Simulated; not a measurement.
All cells below were computed with PBE (plane-wave PAW, no spin polarisation, atoms fixed as given).

Task: Which of them gave these results: gap on the mesh 1.49 eV, pressure 8.6 GPa, largest force 0.64 eV/Å, largest positive Bader charge +2.20 e?
A.
Sn2Ir (420 eV, 9×9×9 mesh on the cell that ran, as a rule the primitive one, fermi-dirac 0.1 eV)
```cif
data_structure
_symmetry_space_group_name_H-M 'Fm-3m'
_symmetry_Int_Tables_number 225
_cell_length_a 6.3603
_cell_length_b 6.3603
_cell_length_c 6.3603
_cell_angle_alpha 90.000
_cell_angle_beta 90.000
_cell_angle_gamma 90.000
_cell_volume 257.30
loop_
_atom_site_label
_atom_site_type_symbol
_atom_site_symmetry_multiplicity
_atom_site_Wyckoff_symbol
_atom_site_fract_x
_atom_site_fract_y
_atom_site_fract_z
_atom_site_occupancy
Ir1 Ir 4 a 0.00000 0.00000 0.00000 1
Sn1 Sn 8 c 0.25000 0.75000 0.75000 1
```
B.
LuBi2ClO4 (420 eV, 7×7×3 mesh on the cell that ran, as a rule the primitive one, fermi-dirac 0.1 eV)
```
Cl Lu O Bi
1.0
     3.78130    0.00000    0.00000
     0.00000    3.78130    0.00000
     0.00000    0.00000    8.75895
Cl Lu O Bi
1 1 4 2
Cartesian
  0.0000 0.0000 4.3795
  0.0000 0.0000 0.0000
  1.8907 0.0000 7.4276
  0.0000 1.8907 7.4276
  1.8907 0.0000 1.3314
  0.0000 1.8907 1.3314
  1.8907 1.8907 6.3003
  1.8907 1.8907 2.4586
```
C.
ScTe (420 eV, 9×9×3 mesh on the cell that ran, as a rule the primitive one, fermi-dirac 0.0267 eV)
Space group P6_3/mmc (No. 194). a = 4.112 Å, b = 4.112 Å, c = 13.654 Å, α = 90.00°, β = 90.00°, γ = 120.00°
```tsv
atom	site	symmetry	x	y	z
Te	2c	-6m2	0.3333	0.6667	0.2500
Te	2a	-3m.	0.0000	0.0000	0.0000
Sc	4f	3m.	0.3333	0.6667	0.6183
```

Result: B. The others gave Sn2Ir: no gap, 4.3 GPa; ScTe: no gap, 1.3 GPa.

Origins: Sn2Ir, a database entry at a rescaled volume; ScTe, a database entry at a rescaled volume; LuBi2ClO4, a database entry at a rescaled volume. Caveats for one or more cells: no spin-orbit coupling, which can shift this gap by tenths of an eV; the mesh misses a band edge that the path finds.

Run times: 3 timed runs behind this (inputs of 3 to 8 atoms) took 25 to 88 s of wall time each, on one thread (processor not recorded). The program was a development build.
